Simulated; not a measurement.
The following input was run with an electronic-structure code.

```yaml
crystal:
  lattice:
    - [2.8928330475, 1.6701779387, 5.3519179005]
    - [-2.8928330475, 1.6701779387, 5.3519179005]
    - [0.0, -3.3403558775, 5.3519179005]
  atoms:
    - { symbol: Cr, position: [0.3337082657, 0.3337082657, 0.3337082657], spin: 2.9 }
    - { symbol: Cr, position: [0.6662917343, 0.6662917343, 0.6662917343], spin: 2.9 }
    - { symbol: Cl, position: [0.7356672353, 0.0800684641, 0.4285325564] }
    - { symbol: Cl, position: [0.9199315359, 0.5714674436, 0.2643327647] }
    - { symbol: Cl, position: [0.0800684641, 0.4285325564, 0.7356672353] }
    - { symbol: Cl, position: [0.5714674436, 0.2643327647, 0.9199315359] }
    - { symbol: Cl, position: [0.2643327647, 0.9199315359, 0.5714674436] }
    - { symbol: Cl, position: [0.4285325564, 0.7356672353, 0.0800684641] }
basis:
  ecutwfc: 420
kpoints:
  mp_grid: { grid: [6, 6, 6] }
hamiltonian:
  xc: pbe
  dispersion: d3bj
scf:
  occupations: { method: gaussian, width: 0.02 }
output:
  forces: true
  stress: true
  eigenvalues: true
  populations: true
magnetization:
  spin_polarized: true
relax:
  adjacent_minimum: "off"
  f_tol: 0.01
  max_steps: 30
  cell: { stress_tol: 0.1, fix: [volume] }
```

Command:
```bash
dft run input.yaml --threads 2 --pin off --max-ram 5120MiB --backend cpu --events-out ev --progress --plain --runs-dir out
```

These are results of DFT PBE+D3(BJ), scalar-relativistic, plane waves, PAW, not measurements.

Part of what the program printed, abridged (iterations and final results):

```
SCF iter   1: F=—  HF=-13246.654052 eV  |F-HF|=—  |Δ(HF+E_count)|=         —  Δρ=6.10e-2 (↑6.10e-2 ↓3.00e-2) dr2=2.20e1  dr2_m=8.41e-1  M=6.000 μB ∫|m|=6.334 μB  β_m=0.30  ethr=3.10e-3  ⟨swp⟩=9.2  Hψ=16217  notcnv=0
Mixer restart at iter 1: flushing history
spin=Collinear: Resta preconditioning applied to the charge; magnetization (m = ρ↑ − ρ↓) channel mixes plain (no charge-response kernel on spin).
SCF iter   2: F=—  HF=-13243.854257 eV  |F-HF|=—  |Δ(HF+E_count)|=    2.80e0  Δρ=2.56e-2 (↑2.56e-2 ↓1.69e-2) dr2=4.37e0  dr2_m=3.20e-1  M=6.000 μB ∫|m|=6.310 μB  β_m=0.38  ethr=3.10e-3  ⟨swp⟩=3.0  Hψ=8076  notcnv=0  defer=320
SCF iter   3: F=—  HF=-13242.886912 eV  |F-HF|=—  |Δ(HF+E_count)|=   9.67e-1  Δρ=1.21e-2 (↑1.21e-2 ↓1.08e-2) dr2=7.49e-1  dr2_m=9.22e-2  M=6.000 μB ∫|m|=6.346 μB  β_m=0.56  ethr=3.10e-3  ⟨swp⟩=2.0  Hψ=5721  notcnv=0  defer=320
SCF iter   4: F=—  HF=-13242.953769 eV  |F-HF|=—  |Δ(HF+E_count)|=   6.69e-2  Δρ=5.09e-3 (↑3.51e-3 ↓5.09e-3) dr2=1.18e-1  dr2_m=3.31e-3  M=6.000 μB ∫|m|=6.394 μB  β_m=0.77  ethr=1.07e-3  ⟨swp⟩=2.0  Hψ=6164  notcnv=0  defer=320
SCF iter   5: F=—  HF=-13242.998496 eV  |F-HF|=—  |Δ(HF+E_count)|=         —  Δρ=1.46e-3 (↑1.46e-3 ↓6.16e-4) dr2=2.69e-3  dr2_m=9.68e-4  M=6.000 μB ∫|m|=6.428 μB  β_m=0.77  ethr=1.69e-4  ⟨swp⟩=2.1  Hψ=5971  notcnv=0  defer=320
Mixer restart at iter 5: flushing history
SCF iter   6: F=—  HF=-13243.000799 eV  |F-HF|=—  |Δ(HF+E_count)|=   2.30e-3  Δρ=2.89e-4 (↑2.23e-4 ↓2.89e-4) dr2=5.19e-4  dr2_m=7.98e-6  M=6.000 μB ∫|m|=6.428 μB  β_m=0.78  ethr=3.85e-6  ⟨swp⟩=2.0  Hψ=7344  notcnv=0  defer=320
SCF iter   7: F=—  HF=-13243.001154 eV  |F-HF|=—  |Δ(HF+E_count)|=   3.56e-4  Δρ=4.10e-4 (↑4.10e-4 ↓1.60e-4) dr2=5.60e-4  dr2_m=3.01e-5  M=6.000 μB ∫|m|=6.431 μB  β_m=0.76  ethr=7.42e-7  ⟨swp⟩=2.0  Hψ=7040  notcnv=0  defer=320
SCF iter   8: F=—  HF=-13243.001268 eV  |F-HF|=—  |Δ(HF+E_count)|=   1.14e-4  Δρ=1.38e-4 (↑1.38e-4 ↓5.60e-5) dr2=4.87e-5  dr2_m=3.97e-6  M=6.000 μB ∫|m|=6.430 μB  β_m=0.88  ethr=7.42e-7  ⟨swp⟩=2.0  Hψ=6880  notcnv=0  defer=320
SCF iter   9: F=—  HF=-13243.001300 eV  |F-HF|=—  |Δ(HF+E_count)|=   3.11e-5  Δρ=5.90e-5 (↑5.90e-5 ↓2.96e-5) dr2=1.22e-5  dr2_m=3.80e-7  M=6.000 μB ∫|m|=6.430 μB  β_m=0.94  ethr=6.96e-8  ⟨swp⟩=2.2  Hψ=5660  notcnv=0  defer=320
SCF iter  10: F=—  HF=-13243.001305 eV  |F-HF|=—  |Δ(HF+E_count)|=   5.25e-6  Δρ=3.51e-6 (↑3.51e-6 ↓3.20e-6) dr2=1.24e-7  dr2_m=1.35e-9  M=6.000 μB ∫|m|=6.431 μB  β_m=0.97  ethr=1.75e-8  ⟨swp⟩=2.4  Hψ=6476  notcnv=0  defer=320
SCF iter  11: F=—  HF=-13243.001305 eV  |F-HF|=—  |Δ(HF+E_count)|=   2.29e-7  Δρ=1.29e-6 (↑1.23e-6 ↓1.29e-6) dr2=1.37e-8  dr2_m=3.37e-11  M=6.000 μB ∫|m|=6.431 μB  β_m=0.98  ethr=1.77e-10  ⟨swp⟩=2.0  Hψ=6169  notcnv=0  defer=320
SCF iter  12: F=-13243.001305 eV  HF=-13243.001305 eV  |F-HF|=1.70e-9  |Δ(HF+E_count)|=   2.17e-8  Δρ=6.14e-7 (↑6.14e-7 ↓4.82e-7) dr2=2.71e-9  dr2_m=1.42e-11  M=6.000 μB ∫|m|=6.431 μB  ethr=1.96e-11  ⟨swp⟩=11.0  Hψ=15034  notcnv=0
WARN: dispersion: an atom stands within reach of a switch of its C6 between two reference coordination numbers of its element: through that C6 alone, e_disp changes by 0.025 eV or more while the distances to its neighbours run over a stretch of 0.05 Å that contains this geometry (sites counted from 0 in the run's list of atoms or, in a supercell that it derives, in that cell's: here a list of 8) — site 0 (Cr): coordination number 6.249 (about 6.09 to 6.41 with every neighbour 0.05 Å farther or nearer), switch near 6.223 between the references 10.619 (weight 0.86) and 1.827 (weight 0.14), e_disp changing by some 0.17 eV; site 1 (Cr): coordination number 6.249 (about 6.09 to 6.41 with every ne ...
SCF 1 converged in 12 iterations: F = -13243.001305 eV  dr2 = 2.71e-9
relax step   1: F+E_penalty+E_count = -13243.00130502 eV  Δ(F+E_penalty+E_count) = +0.000e0 eV  max|allowed force component| = 6.520e-1 eV/Å  Δτ_max = 0.0000 Å  P = +14.227 GPa  Ω = 155.148 Å³  fix = [volume]  reactions: volume +14.227 GPa (12 SCF iters, dr2 threshold 1.00e-7 eV, accepted)
Basis set: ecut = 420 eV, 3041 PW (Γ), exchange–correlation on 90×90×90 points (8 copies of the dense FFT grid, shifted against one another)
Initial density: handed on by an earlier stage of this run
Starting moments: Σ|m| = 5.8 μB on 2 of 8 sites; this step starts from the density that it was given
Initial wavefunctions: those handed on with the density
SCF iter   1: F=—  HF=-13243.174086 eV  |F-HF|=—  |Δ(HF+E_count)|=         —  Δρ=3.85e-3 (↑3.85e-3 ↓2.39e-3) dr2=1.13e-2  dr2_m=8.19e-3  M=6.000 μB ∫|m|=6.496 μB  β_m=0.30  ethr=1.84e-5  ⟨swp⟩=2.6  Hψ=20834  notcnv=0
spin=Collinear: Resta preconditioning applied to the charge; magnetization (m = ρ↑ − ρ↓) channel mixes plain (no charge-response kernel on spin).
SCF iter   2: F=—  HF=-13243.181490 eV  |F-HF|=—  |Δ(HF+E_count)|=   7.40e-3  Δρ=2.59e-3 (↑2.59e-3 ↓1.90e-3) dr2=6.48e-3  dr2_m=4.05e-3  M=6.000 μB ∫|m|=6.497 μB  β_m=0.60  ethr=1.62e-5  ⟨swp⟩=2.0  Hψ=4399  notcnv=0
SCF iter   3: F=—  HF=-13243.195606 eV  |F-HF|=—  |Δ(HF+E_count)|=   1.41e-2  Δρ=9.50e-4 (↑9.50e-4 ↓4.60e-4) dr2=9.51e-4  dr2_m=4.27e-4  M=6.000 μB ∫|m|=6.509 μB  β_m=0.61  ethr=9.26e-6  ⟨swp⟩=2.3  Hψ=7342  notcnv=0
SCF iter   4: F=—  HF=-13243.195684 eV  |F-HF|=—  |Δ(HF+E_count)|=   7.84e-5  Δρ=1.62e-4 (↑1.62e-4 ↓1.58e-4) dr2=2.11e-4  dr2_m=7.07e-6  M=6.000 μB ∫|m|=6.511 μB  β_m=0.75  ethr=1.36e-6  ⟨swp⟩=2.0  Hψ=7117  notcnv=0
SCF iter   5: F=—  HF=-13243.195683 eV  |F-HF|=—  |Δ(HF+E_count)|=   1.91e-6  Δρ=1.08e-4 (↑1.08e-4 ↓5.93e-5) dr2=4.71e-5  dr2_m=1.23e-6  M=6.000 μB ∫|m|=6.512 μB  β_m=0.87  ethr=3.01e-7  ⟨swp⟩=2.5  Hψ=5809  notcnv=0
SCF iter   6: F=—  HF=-13243.195704 eV  |F-HF|=—  |Δ(HF+E_count)|=   2.12e-5  Δρ=2.60e-5 (↑2.60e-5 ↓2.16e-5) dr2=5.70e-6  dr2_m=2.38e-8  M=6.000 μB ∫|m|=6.512 μB  β_m=0.94  ethr=6.73e-8  ⟨swp⟩=2.4  Hψ=6038  notcnv=0
SCF iter   7: F=—  HF=-13243.195706 eV  |F-HF|=—  |Δ(HF+E_count)|=   1.86e-6  Δρ=1.70e-5 (↑1.70e-5 ↓8.80e-6) dr2=1.41e-6  dr2_m=2.80e-8  M=6.000 μB ∫|m|=6.512 μB  β_m=0.97  ethr=8.14e-9  ⟨swp⟩=2.1  Hψ=5611  notcnv=0
SCF iter   8: F=—  HF=-13243.195706 eV  |F-HF|=—  |Δ(HF+E_count)|=   1.90e-7  Δρ=3.47e-6 (↑3.47e-6 ↓2.01e-6) dr2=6.44e-8  dr2_m=1.14e-9  M=6.000 μB ∫|m|=6.512 μB  β_m=0.98  ethr=2.02e-9  ⟨swp⟩=2.0  Hψ=4558  notcnv=0
SCF iter   9: F=-13243.195706 eV  HF=-13243.195706 eV  |F-HF|=1.23e-9  |Δ(HF+E_count)|=   3.07e-8  Δρ=5.20e-7 (↑5.20e-7 ↓3.66e-7) dr2=1.63e-9  dr2_m=2.59e-11  M=6.000 μB ∫|m|=6.512 μB  ethr=9.21e-11  ⟨swp⟩=1.8  Hψ=9974  notcnv=0
   ...
SCF 8 converged in 7 iterations: F = -13243.300977 eV  dr2 = 7.46e-9
relax step   8: F+E_penalty+E_count = -13243.30097653 eV  Δ(F+E_penalty+E_count) = -1.370e-3 eV  max|allowed force component| = 2.330e-2 eV/Å  Δτ_max = 0.0032 Å  P = +4.945 GPa  Ω = 155.148 Å³  energy of the carried Pulay correction = +2.122e-17 eV  fix = [volume]  reactions: volume +4.945 GPa (7 SCF iters, dr2 threshold 4.10e-7 eV, accepted)
SCF iter   1: F=—  HF=-13243.300969 eV  |F-HF|=—  |Δ(HF+E_count)|=         —  Δρ=1.46e-4 (↑1.46e-4 ↓8.15e-5) dr2=5.84e-5  dr2_m=3.86e-6  M=6.000 μB ∫|m|=6.473 μB  β_m=0.65  ethr=8.70e-8  ⟨swp⟩=2.8  Hψ=15859  notcnv=0
spin=Collinear: Resta preconditioning applied to the charge; magnetization (m = ρ↑ − ρ↓) channel mixes plain (no charge-response kernel on spin).
SCF iter   2: F=—  HF=-13243.301130 eV  |F-HF|=—  |Δ(HF+E_count)|=   1.61e-4  Δρ=5.56e-5 (↑5.56e-5 ↓3.06e-5) dr2=7.57e-6  dr2_m=7.28e-7  M=6.000 μB ∫|m|=6.473 μB  β_m=0.60  ethr=8.34e-8  ⟨swp⟩=2.0  Hψ=5338  notcnv=0
SCF iter   3: F=—  HF=-13243.301131 eV  |F-HF|=—  |Δ(HF+E_count)|=   1.69e-6  Δρ=1.66e-5 (↑1.66e-5 ↓1.40e-5) dr2=1.30e-6  dr2_m=9.62e-8  M=6.000 μB ∫|m|=6.473 μB  β_m=0.72  ethr=1.08e-8  ⟨swp⟩=2.1  Hψ=5358  notcnv=0
SCF iter   4: F=—  HF=-13243.301132 eV  |F-HF|=—  |Δ(HF+E_count)|=   9.38e-7  Δρ=7.05e-6 (↑6.82e-6 ↓7.05e-6) dr2=4.78e-7  dr2_m=3.68e-9  M=6.000 μB ∫|m|=6.473 μB  β_m=0.82  ethr=1.86e-9  ⟨swp⟩=2.7  Hψ=6018  notcnv=0
SCF iter   5: F=—  HF=-13243.301133 eV  |F-HF|=—  |Δ(HF+E_count)|=   1.71e-7  Δρ=4.13e-6 (↑4.13e-6 ↓1.83e-6) dr2=3.03e-8  dr2_m=5.33e-9  M=6.000 μB ∫|m|=6.473 μB  β_m=0.91  ethr=6.83e-10  ⟨swp⟩=2.0  Hψ=6272  notcnv=0
SCF iter   6: F=—  HF=-13243.301133 eV  |F-HF|=—  |Δ(HF+E_count)|=   1.04e-8  Δρ=1.28e-6 (↑1.28e-6 ↓7.87e-7) dr2=7.16e-9  dr2_m=1.33e-10  M=6.000 μB ∫|m|=6.473 μB  β_m=0.95  ethr=4.33e-11  ⟨swp⟩=2.0  Hψ=6315  notcnv=0
SCF iter   7: F=-13243.301133 eV  HF=-13243.301133 eV  |F-HF|=2.51e-9  |Δ(HF+E_count)|=   8.39e-9  Δρ=5.81e-7 (↑5.34e-7 ↓5.81e-7) dr2=3.36e-9  dr2_m=8.77e-12  M=6.000 μB ∫|m|=6.473 μB  ethr=1.02e-11  ⟨swp⟩=2.0  Hψ=11429  notcnv=0
WARN: dispersion: an atom stands within reach of a switch of its C6 between two reference coordination numbers of its element: through that C6 alone, e_disp changes by 0.025 eV or more while the distances to its neighbours run over a stretch of 0.05 Å that contains this geometry (sites counted from 0 in the run's list of atoms or, in a supercell that it derives, in that cell's: here a list of 8) — site 0 (Cr): coordination number 6.169 (about 6.01 to 6.33 with every neighbour 0.05 Å farther or nearer), switch near 6.223 between the references 1.827 (weight 0.98) and 10.619 (weight 0.02), e_disp changing by some 0.17 eV; site 1 (Cr): coordination number 6.169 (about 6.01 to 6.33 with every ne ...
SCF 9 converged in 7 iterations: F = -13243.301133 eV  dr2 = 3.36e-9
relax step   9: F+E_penalty+E_count = -13243.30113254 eV  Δ(F+E_penalty+E_count) = -1.560e-4 eV  max|allowed force component| = 6.524e-3 eV/Å  Δτ_max = 0.0033 Å  P = +5.188 GPa  Ω = 155.148 Å³  energy of the carried Pulay correction = +1.415e-17 eV  fix = [volume]  reactions: volume +5.188 GPa (7 SCF iters, dr2 threshold 3.39e-8 eV, accepted)
Initial wavefunctions: pseudopotential atomic-orbital guess (no wavefunctions were taken with the density)
SCF iter   1: F=—  HF=-13243.300569 eV  |F-HF|=—  |Δ(HF+E_count)|=         —  Δρ=8.44e-5 (↑8.44e-5 ↓4.29e-5) dr2=5.63e-7  dr2_m=6.94e-7  M=6.000 μB ∫|m|=6.473 μB  β_m=0.65  ethr=4.23e-7  ⟨swp⟩=3.0  Hψ=26364  notcnv=0
spin=Collinear: Resta preconditioning applied to the charge; magnetization (m = ρ↑ − ρ↓) channel mixes plain (no charge-response kernel on spin).
SCF iter   2: F=—  HF=-13243.301148 eV  |F-HF|=—  |Δ(HF+E_count)|=   5.78e-4  Δρ=3.00e-5 (↑3.00e-5 ↓1.55e-5) dr2=7.22e-8  dr2_m=8.58e-8  M=6.000 μB ∫|m|=6.473 μB  β_m=0.65  ethr=8.04e-10  ⟨swp⟩=2.0  Hψ=5825  notcnv=0
SCF iter   3: F=—  HF=-13243.301216 eV  |F-HF|=—  |Δ(HF+E_count)|=   6.80e-5  Δρ=7.70e-7 (↑7.70e-7 ↓4.81e-7) dr2=2.15e-9  dr2_m=7.13e-11  M=6.000 μB ∫|m|=6.473 μB  β_m=0.79  ethr=1.03e-10  ⟨swp⟩=2.0  Hψ=5561  notcnv=0
SCF iter   4: F=—  HF=-13243.301215 eV  |F-HF|=—  |Δ(HF+E_count)|=   1.82e-7  Δρ=3.29e-7 (↑2.93e-7 ↓3.29e-7) dr2=7.25e-10  dr2_m=3.01e-11  M=6.000 μB ∫|m|=6.473 μB  β_m=0.89  ethr=3.08e-12  ⟨swp⟩=2.0  Hψ=6319  notcnv=0
SCF iter   5: F=—  HF=-13243.301215 eV  |F-HF|=—  |Δ(HF+E_count)|=   2.79e-9  Δρ=2.08e-7 (↑2.07e-7 ↓2.08e-7) dr2=4.36e-10  dr2_m=1.31e-12  M=6.000 μB ∫|m|=6.473 μB  β_m=0.95  ethr=1.04e-12  ⟨swp⟩=2.0  Hψ=5354  notcnv=0
SCF iter   6: F=—  HF=-13243.301215 eV  |F-HF|=—  |Δ(HF+E_count)|=  1.24e-10  Δρ=1.94e-7 (↑1.94e-7 ↓9.96e-8) dr2=1.26e-10  dr2_m=3.60e-12  M=6.000 μB ∫|m|=6.473 μB  β_m=0.92  ethr=1.00e-12  ⟨swp⟩=2.1  Hψ=6444  notcnv=0
SCF iter   7: F=-13243.301215 eV  HF=-13243.301215 eV  |F-HF|=1.09e-11  |Δ(HF+E_count)|=  8.73e-11  Δρ=5.87e-8 (↑5.87e-8 ↓4.02e-8) dr2=1.81e-11  dr2_m=1.68e-13  M=6.000 μB ∫|m|=6.473 μB  ethr=1.00e-12  ⟨swp⟩=2.5  Hψ=11020  notcnv=0
WARN: dispersion: an atom stands within reach of a switch of its C6 between two reference coordination numbers of its element: through that C6 alone, e_disp changes by 0.025 eV or more while the distances to its neighbours run over a stretch of 0.05 Å that contains this geometry (sites counted from 0 in the run's list of atoms or, in a supercell that it derives, in that cell's: here a list of 8) — site 0 (Cr): coordination number 6.169 (about 6.01 to 6.33 with every neighbour 0.05 Å farther or nearer), switch near 6.223 between the references 1.827 (weight 0.98) and 10.619 (weight 0.02), e_disp changing by some 0.17 eV; site 1 (Cr): coordination number 6.169 (about 6.01 to 6.33 with every ne ...
SCF 10 converged in 7 iterations: F = -13243.301215 eV  dr2 = 1.81e-11
dispersion: the relaxed geometry stands within reach of a switch of an atom's C6, across which e_disp changes (each atom's share, over what another start of this relaxation can change, by strains that relax.cell.fix and crystal.periodic leave, which move a neighbour at the mean distance by 0.05 Å at the most, and each atom moved with its periodic images by 0.025 Å at the most, and none along a coordinate that relax.constraints holds: site 0 (Cr), some 0.16 eV, crossed with nearer neighbours; site 1 (Cr), some 0.16 eV, crossed with nearer neighbours; some 0.33 eV in sum): a start on the other side of the switch can end at another minimum, lower or higher, and the walk did not compare the two: ...
SCF converged after 7 iterations
Magnetization: 6.0000 μB (38.0000 up, 32.0000 down)
Absolute magnetization: 6.4681 μB (∫|ρ↑−ρ↓|, with the PAW one-centre terms)
Spin contamination: 0.0690 ħ² per cell (⟨S²⟩ above its minimum at these occupations)
Per-site moments (μB) at R_I (Å): [(2.60952257, 0.95751044), (2.60952257, 0.95751044), (0.00059931, 0.95751044), (0.00059931, 0.95751044), (0.00059931, 0.95751044), (0.00059931, 0.95751044), (0.00059931, 0.95751044), (0.00059931, 0.95751044)]
Free energy (F): -13243.301215 eV
Harris-Foulkes:  -13243.301215 eV  (|F-HF|=1.09e-11)
Internal energy: -13243.301215 eV  (E = F + TS)
E sigma→0 (E₀):  -13243.301215 eV
Fermi energy:    6.887070 eV
--- Per-component energies (eV) ---
  E_band       = -672.623173
  E_kinetic    = 1652.321797
  E_local      = -5992.815839  (includes V_loc(G=0)·N_el)
  E_nonlocal   = 334.205880
  E_hartree    = 2441.148925
  E_xc         = -920.899507
  E_vxc        = -1086.900516  (∫ρ·V_xc dr)
  E_paw        = -6348.362942  (= ΣΔE_a)
  E_vpaw       = -461.733946  (= ΣTr[D̂ρ^β])
  E_aug_tail   = 0.001321  (compensation charges beyond the density's cutoff)
  E_ewald      = -4406.558840
  E_disp       = -2.342010  (pairwise vdW)
  E_smearing   =  0.000000  (= −TS)
--- Forces (eV/Å), atoms counted from 1 ---
  atom   1  Cr     0.00000000     0.00000000     0.00100661
  atom   2  Cr     0.00000000     0.00000000    -0.00100661
  atom   3  Cl     0.00125352     0.00148289     0.00652456
  atom   4  Cl    -0.00065746     0.00182702    -0.00652456
  atom   5  Cl     0.00065746    -0.00182702     0.00652456
  atom   6  Cl     0.00191098    -0.00034413    -0.00652456
  atom   7  Cl    -0.00125352    -0.00148289    -0.00652456
  atom   8  Cl    -0.00191098     0.00034413     0.00652456
--- Stress (GPa, compression-positive) ---
        5.197721       0.000000       0.000000
        0.000000       5.197721       0.000000
        0.000000       0.000000       5.171681
  P = ⅓ Tr σ = 5.1890 GPa (51.890 kbar)
--- Band table (eV; the first three rows and the last of 80) ---
  k-point 0 ↑: bands = ["-66.6032", "-66.6007", "-37.9638", "-37.9638", "-37.9526", "-37.9469", "-37.9433", "-37.9433", "-9.9693", "-8.5528", "-8.5421", "-8.5421", "-8.5320", "-8.5320", "0.2935", "0.8593", "1.2425", "1.2425", "1.2753", "1.2753", "1.8970", "2.2548", "2.2548", "2.5749", "2.8648", "2.8648", "3.1672", "4.2924", "4.2924", "4.7606", "4.7606", "5.1610", "5.1892", "5.4424", "5.4872", "5.4872", "5.7295", "5.7295", "8.0469", "8.0469", "8.0834", "8.0834", "12.4925", "12.8772", "14.2580", "14.8167"]
  k-point 1 ↑: bands = ["-66.6030", "-66.6008", "-37.9642", "-37.9628", "-37.9522", "-37.9472", "-37.9443", "-37.9429", "-9.8847", "-8.6538", "-8.5911", "-8.5499", "-8.5303", "-8.5022", "0.4022", "0.6607", "1.1679", "1.1799", "1.2817", "1.6183", "2.0081", "2.2047", "2.2694", "2.7538", "2.8432", "3.1071", "3.2868", "4.0357", "4.1207", "4.4003", "4.7018", "5.0018", "5.1998", "5.4752", "5.5438", "5.6194", "5.6864", "5.8102", "7.9018", "7.9781", "8.0997", "8.1797", "12.9512", "13.3360", "13.8650", "14.3667"]
  k-point 2 ↑: bands = ["-66.6026", "-66.6012", "-37.9650", "-37.9602", "-37.9514", "-37.9481", "-37.9469", "-37.9421", "-9.6515", "-8.9150", "-8.6466", "-8.5566", "-8.5384", "-8.4879", "0.4155", "0.7620", "1.0523", "1.2415", "1.3951", "1.9645", "2.0800", "2.1777", "2.3317", "2.6329", "3.1325", "3.3080", "3.4295", "3.5417", "3.9777", "4.1986", "4.5823", "4.6548", "5.1504", "5.3845", "5.6187", "5.6906", "5.7337", "5.9706", "7.8034", "7.9507", "8.1022", "8.1705", "13.2973", "13.7163", "13.9520", "14.3380"]
  k-point 39 ↓: bands = ["-63.6645", "-63.6616", "-35.0835", "-35.0835", "-35.0658", "-35.0588", "-35.0588", "-35.0581", "-9.5067", "-9.0955", "-8.5429", "-8.5429", "-8.5110", "-8.5110", "0.8898", "1.6638", "1.6638", "1.7407", "1.7407", "1.9495", "2.2785", "2.6391", "2.6391", "2.8009", "2.8808", "3.1451", "3.1451", "3.7323", "4.2848", "4.2848", "4.6192", "4.6192", "8.1724", "8.1724", "8.2723", "8.4244", "8.6057", "8.6057", "9.2030", "9.2030", "9.3460", "9.3460", "13.7525", "13.9685", "14.3599", "14.5445"]
--- Relaxed structure (9 steps of the walk, 8 accepted, 1 SCFs on fresh bases) ---
  F+E_penalty+E_count = -13243.30121546 eV   max|allowed force component| = 6.525e-3 eV/Å   (the final SCF, on the basis selected at the relaxed cell)
  cell:  # Å, volume = 155.1482 Å³
    - [2.91837095, 1.68492225, 5.25866123]
    - [-2.91837095, 1.68492225, 5.25866123]
    - [0.0, -3.36984451, 5.25866123]
  atoms:
    - { symbol: Cr, position: [0.33383289, 0.33383289, 0.33383289] }
    - { symbol: Cr, position: [0.66616710, 0.66616710, 0.66616710] }
    - { symbol: Cl, position: [0.74091298, 0.08134206, 0.42725779] }
    - { symbol: Cl, position: [0.91865793, 0.57274220, 0.25908701] }
    - { symbol: Cl, position: [0.08134206, 0.42725779, 0.74091298] }
    - { symbol: Cl, position: [0.57274220, 0.25908701, 0.91865793] }
    - { symbol: Cl, position: [0.25908701, 0.91865793, 0.57274220] }
    - { symbol: Cl, position: [0.42725779, 0.74091298, 0.08134206] }
--- Löwdin populations: 8 sites ---
  site symbol q [e]    m [muB]
     0     Cr     13.1016     2.9075
     1     Cr     13.1016     2.9075
     2     Cl      7.2363     0.0147
     3     Cl      7.2363     0.0147
     4     Cl      7.2363     0.0147
     5     Cl      7.2363     0.0147
     6     Cl      7.2363     0.0147
     7     Cl      7.2363     0.0147
  spilling = 0.005416 (of n_electrons = 70.000000)
```

The relaxation met its thresholds.

It took 2.6 min on 2 threads of Arm Neoverse V2 (shared host), peak memory 0.74 GiB.

Moments started parallel, and an antiferromagnetic order may lie lower. An atom lies near a switch of its D3 coefficient C6 between reference coordination numbers, so the dispersion energy changes steeply there and can make or shift the minimum.